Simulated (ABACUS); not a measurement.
The system is TlBiSe2.

```
CELL_PARAMETERS angstrom
2.14116 1.23620 7.58498
-2.14116 1.23620 7.58498
0.00000 -2.47240 7.58498
ATOMIC_POSITIONS crystal
Bi 0.00000 0.00000 0.00000
Tl 0.50000 0.50000 0.50000
Se 0.26120 0.26120 0.26120
Se 0.73880 0.73880 0.73880
```

The cell comes from a database or a generator and needn't be the stable form of this composition.

Below is the output of ABACUS 3.10.1 for this cell. Logs are shortened: lines on timing, memory, paths and dates and some standing lists are left out, and cuts for length are marked.

```text
ABACUS v3.10.1

               Atomic-orbital Based Ab-initio Computation at UStc

 ------------------------------------------------------------------------------------

 READING GENERAL INFORMATION
                           global_out_dir = OUT.TlBiSe2/
                           global_in_card = INPUT
                               pseudo_dir = ./
                              orbital_dir =
                                    DSIZE = 4
                                    GSIZE = 1

 READING UNITCELL INFORMATION
                                    ntype = 3
                  lattice constant (Bohr) = 1.88973
              lattice constant (Angstrom) = 1

 READING ATOM TYPE 1
                               atom label = Bi
                      L=0, number of zeta = 1
                      L=1, number of zeta = 1
                      L=2, number of zeta = 1
             number of atom for this type = 1

 READING ATOM TYPE 2
                               atom label = Tl
                      L=0, number of zeta = 1
                      L=1, number of zeta = 1
                      L=2, number of zeta = 1
             number of atom for this type = 1

 READING ATOM TYPE 3
                               atom label = Se
                      L=0, number of zeta = 1
                      L=1, number of zeta = 1
                      L=2, number of zeta = 1
             number of atom for this type = 2

                        TOTAL ATOM NUMBER = 4
DIRECT COORDINATES
    atom                   x                   y                   z     mag                  vx                  vy                  vz
taud_Bi1            0.0000000000        0.0000000000        0.0000000000  0.0000        0.0000000000        0.0000000000        0.0000000000
taud_Tl1            0.5000000000        0.5000000000        0.5000000000  0.0000        0.0000000000        0.0000000000        0.0000000000
taud_Se1            0.2611963700        0.2611963700        0.2611963700  0.0000        0.0000000000        0.0000000000        0.0000000000
taud_Se2            0.7388036300        0.7388036300        0.7388036300  0.0000        0.0000000000        0.0000000000        0.0000000000

                          Volume (Bohr^3) = 812.908
                             Volume (A^3) = 120.46

[... 203 lines left out ...]
                                    max q = 1124

 number of pseudo atomic orbitals for Bi is 3
WARNING: norm of atomic wavefunction # 2 of atomic type Bi is 0.999966, renormalized
WARNING: norm of atomic wavefunction # 3 of atomic type Bi is 0.996243, renormalized

 number of pseudo atomic orbitals for Tl is 3
WARNING: norm of atomic wavefunction # 1 of atomic type Tl is 0.999998, renormalized
WARNING: norm of atomic wavefunction # 2 of atomic type Tl is 0.999683, renormalized
WARNING: norm of atomic wavefunction # 3 of atomic type Tl is 0.978615, renormalized

 number of pseudo atomic orbitals for Se is 3
WARNING: norm of atomic wavefunction # 2 of atomic type Se is 0.999995, renormalized
WARNING: norm of atomic wavefunction # 3 of atomic type Se is 0.999481, renormalized

 -------------------------------------------
 NONSELF-CONSISTENT
 -------------------------------------------

                                 init_chg = file
 try to read charge from file
 Read in the charge density: OUT.TlBiSe2//TlBiSe2-CHARGE-DENSITY.restart

 PW ALGORITHM --------------- ION=   1  ELEC=   1--------------------------------

 k(1/94) Iter steps (avg)=13 threshold=1e-07

 k(2/94) Iter steps (avg)=12 threshold=1e-07

 k(3/94) Iter steps (avg)=11 threshold=1e-07
[... 22 lines left out ...]
 k(18/94) Iter steps (avg)=15 threshold=1e-07
 k(19/94) Iter steps (avg)=11 threshold=1e-07
 k(20/94) Iter steps (avg)=11 threshold=1e-07
 k(21/94) Iter steps (avg)=11 threshold=1e-07
 k(22/94) Iter steps (avg)=11 threshold=1e-07
 k(23/94) Iter steps (avg)=12 threshold=1e-07
 k(24/94) Iter steps (avg)=31 threshold=1e-07
[... levels at 24 k points of this process ...]

 Density error is 0.00000000000
                          Error Threshold = 1.00000000000e-07
----------------------------------------------------------
     Energy           Rydberg                 eV
----------------------------------------------------------
 E_KohnSham     -769.9015901529      -10475.0485253407
 E_KS(sigma->0) -769.9014656931      -10475.0468319779
 E_Harris       -769.9015901529      -10475.0485253407
 E_band         -65.9477852168       -897.2656494288
 E_one_elec     -378.1753011820      -5145.3389389419
 E_Hartree      212.7832575058       2895.0647410803
 E_xc           -175.9419091291      -2393.8124811535
 E_Ewald        -428.5673884280      -5830.9584596001
 E_entropy(-TS) -0.0002489196        -0.0033867256
 E_descf        0.0000000000         0.0000000000
 E_exx          0.0000000000         0.0000000000
 E_Fermi        0.6082893834         8.2762016470
----------------------------------------------------------

 charge density convergence is achieved
 final etot is -10475.048525 eV
 EFERMI = 8.2762016470 eV

 STATE ENERGY(eV) AND OCCUPATIONS    NSPIN == 1
 1/24 kpoint (Cartesian) = 0.0000 0.0000 0.0000 (11071 pws)
       1       -39.0885      0.0212766
       2       -39.0885      0.0212766
       3       -39.0885      0.0212766
       4       -39.0885      0.0212766
       5       -39.0866      0.0212766
       6       -39.0866      0.0212766
[... 254 lines left out ...]
      41        17.1855    8.76558e-80
      42        17.7139    2.25344e-84

[... levels at 18 further k points ...]

 --------------------------------------------
 !FINAL_ETOT_IS -10475.04852534071 eV
 --------------------------------------------

 Output bands in file: OUT.TlBiSe2/BANDS_1.dat
```

**Question.** Write the input and the command behind it.

**Answer.** Band structure with LDA, no spin polarisation. The files as run (others can give the same):

INPUT
```
INPUT_PARAMETERS
suffix              TlBiSe2
calculation         nscf
basis_type          pw
pseudo_dir          ./
symmetry            -1
dft_functional      pz
ecutwfc             87.0
pseudo_rcut         7
nspin               1
nbands              42
ks_solver           dav
smearing_method     fd
smearing_sigma      0.00367493
scf_thr             1e-08
scf_nmax            100
mixing_type         broyden
mixing_beta         0.7
init_chg            file
pw_diag_thr         1e-07
out_band            1
kpar                4
```

STRU
```
ATOMIC_SPECIES
Bi 208.9804 Bi.upf
Tl 204.3800 Tl.upf
Se 78.9710 Se.upf

LATTICE_CONSTANT
1.8897261246

LATTICE_VECTORS
2.1411642013 1.2362017280 7.5849806900
-2.1411642013 1.2362017280 7.5849806900
0.0000000000 -2.4724034560 7.5849806900

ATOMIC_POSITIONS
Direct

Bi
0.0
1
0.0000000000 0.0000000000 0.0000000000 1 1 1

Tl
0.0
1
0.5000000000 0.5000000000 0.5000000000 1 1 1

Se
0.0
2
0.2611963700 0.2611963700 0.2611963700 1 1 1
0.7388036300 0.7388036300 0.7388036300 1 1 1
```

KPT
```
K_POINTS
13
Line
0.00000000 0.00000000 0.00000000 10 // G
0.50000000 0.00000000 0.00000000 10 // L
0.50000000 0.18437503 -0.18437503 1 // B1
0.81562497 0.50000000 0.18437503 10 // B
0.50000000 0.50000000 0.50000000 10 // Z
0.00000000 0.00000000 0.00000000 10 // G
0.34218752 0.00000000 -0.34218752 1 // X
0.65781248 0.34218752 0.00000000 10 // Q
0.50000000 0.50000000 0.00000000 10 // F
0.65781248 0.65781248 0.18437503 10 // P1
0.50000000 0.50000000 0.50000000 1 // Z
0.50000000 0.00000000 0.00000000 10 // L
0.81562497 0.34218752 0.34218752 1 // P
```

Potentials or basis: PseudoDojo NC SR 0.4.1 LDA standard, plane waves.
Run with:
```bash
$ OMP_NUM_THREADS=1 mpirun -np 4 abacus > log
```

Caveat: the density is read from an earlier self-consistent run, whose mesh may be coarse; spin-orbit coupling is left out, which moves the levels of the heavy elements.

Time and hardware: the ABACUS run behind this (4 atoms in its input, one SCF iteration) took 4.8 min on 4 MPI ranks of Intel Xeon Platinum 8259CL (Skylake/Cascade Lake). The host was shared with other jobs, which can slow a run.
